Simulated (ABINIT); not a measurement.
Crystal: ScF3.

```xyz
4
Lattice="4.0125 0.0000 0.0000 0.0000 4.0125 0.0000 0.0000 0.0000 4.0125" Properties=species:S:1:pos:R:3 pbc="T T T"
Sc    0.0000    0.0000    0.0000
F     0.0000    0.0000    2.0062
F     0.0000    2.0062    0.0000
F     2.0062    0.0000    0.0000
```

Base run:

```yaml
Program: ABINIT 10.8.3 (patched build)
Functional: PBEsol
Potentials_or_basis: PseudoDojo NC SR PBEsol v0.4.1 standard
Cutoff: 980 eV
k_mesh: 5 × 5 × 5
Occupations: fermi-dirac, width 0.05 eV
Spin: no spin polarisation
```

Its results: band gap on the k mesh 6.37 eV, indirect (least direct gap 6.86 eV).

Q: The run is repeated on the same cell with these changes: functional from PBEsol to PBE; potentials or basis from PseudoDojo NC SR PBEsol v0.4.1 standard to PseudoDojo NC SR PBE v0.4.1 standard. What comes out?

A: Band gap on the k mesh 6.43 eV, indirect (least direct gap 6.91 eV).

Caveats: an odd mesh through Γ misses points on the zone boundary, where band edges often lie.

Wall time of the runs with 4 atoms in the input: PBE single point, 28 s on one thread of Arm Neoverse V2; PBEsol single point, 43 s on one thread of Intel Xeon at 2.7 GHz. Launch command: `abinit run.abi > log 2>&1`. Each time covers all that its run computed. The hosts were shared with other jobs, which can slow a run.
